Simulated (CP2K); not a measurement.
Runs of CP2K 2026.2 on TiRu. It takes space group Pm-3m (No. 221, cubic). The conventional cell has a = 3.067 Å, b = 3.067 Å, c = 3.067 Å, α = 90.00°, β = 90.00°, γ = 90.00°. Ru (site symmetry m-3m) is surrounded by 8 Ti at 2.66 Å. Around Ti (site symmetry m-3m) lie 8 Ru at 2.66 Å. 

```tsv
task	level	points a segment of the path (NPOINTS)	bands added on the path	gap on the mesh (eV)	pressure (GPa)
band structure	LDA	8	2	none	-7.9
single point	PW91	-	-	none	(a)
band structure	PBEsol	8	2	none	-3.0
single point	HLE16	-	-	none	(b)
band structure	MS2	8	2	none	0.5
```

Alike in all rows: potentials or basis POTENTIAL_UZH Ru GTH-PBE-q16, Ti GTH-PBE-q12; TZVP-MOLOPT-PBE-GTH basis; no spin polarisation; cell as given; k mesh 9 × 9 × 9; smearing fermi-dirac 0.05 eV.

Q: Fill in the values left out.

A: (a) 4.4; (b) -36.4.

Caveats: the potentials were made for another functional, which shifts forces and pressure; the basis of atomic orbitals isn't converged, which shifts pressures, moduli and gaps; the potentials were made for a functional far from this one (some runs); the cell as given lies far from equilibrium (some runs).

A k mesh can miss the band edges, and the runs leave out spin-orbit coupling on Ru.

A gap of «none» marks a metal or a gap under the smearing width.

Runs at the PBE level aren't shown here.

Wall times with 2 atoms in the input: LDA band structure, 64 s; PW91 single point, 67 s; PBEsol band structure, 68 s; HLE16 single point, 70 s; MS2 band structure, 2.8 min. They ran on one thread of AMD EPYC 9R45 (Zen 5). Launch command of the longest: `OMP_NUM_THREADS=1 cp2k.psmp -i tiru_bands.inp -o tiru_bands.out`. Each time covers all that its run computed. The hosts were shared, so the times are rough.
